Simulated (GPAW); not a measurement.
**AlPt in GPAW: convergence with k mesh**

AlPt:

```
Pt Al
1.0
     3.09155    0.00000    0.00000
     0.00000    3.09155    0.00000
     0.00000    0.00000    3.09155
Pt Al
1 1
Cartesian
  1.5458 1.5458 1.5458
  0.0000 0.0000 0.0000
```

Measurements of this composition are mostly on another form, of space group No. 198.

| Quantity | Value |
| --- | --- |
| Program | GPAW 26.7.0 |
| Task | convergence study |
| Functional | PBE |
| Potentials or basis | GPAW PAW data sets (gpaw-data 1.2.1) |
| Cutoff | 600 eV |
| Basis | pw |
| k mesh | 2 × 2 × 2 |
| Occupations | fermi-dirac, width 0.05 eV |
| Spin | no spin polarisation |

These are the settings of the first run; the series varies k mesh, with any setting tied to it.

Hardware: 1 thread of Arm Neoverse V2, on a shared host.

Problem. The values tried are 2 × 2 × 2, 3 × 3 × 3, 4 × 4 × 4, 5 × 5 × 5, 6 × 6 × 6, 7 × 7 × 7, 8 × 8 × 8, 9 × 9 × 9, 11 × 11 × 11, loosest first. From which on does the energy stay within 1 meV/atom of the tightest run that finished?

Solution. From 9 × 9 × 9 on.

```tsv
k mesh	energy less the tightest run, at zero smearing (meV/atom)	pressure (GPa)	SCF cycles	CPU time (s)	peak memory (GiB)
2 × 2 × 2	380.41	9.74	9	3	0.13
3 × 3 × 3	-13.13	-1.55	10	3.4	0.13
4 × 4 × 4	11.38	0.30	10	5.1	0.13
5 × 5 × 5	5.90	0.82	10	5.3	0.13
6 × 6 × 6	7.01	0.53	10	8.5	0.13
7 × 7 × 7	-10.75	0.06	10	8.5	0.13
8 × 8 × 8	2.52	0.19	10	13	0.14
9 × 9 × 9	0.24	0.23	10	13	0.14
11 × 11 × 11	0.00	0.29	10	20	0.15
```

Against the tightest run, the pressure stays within 0.1 GPa from 8 × 8 × 8 on. Meshes of other sizes hit other points, so gaps and Fermi surfaces needn't settle smoothly. The tightest run that finished is the yardstick and may itself not be fully converged.

Spin-orbit coupling is left out, which matters for the levels of Pt.
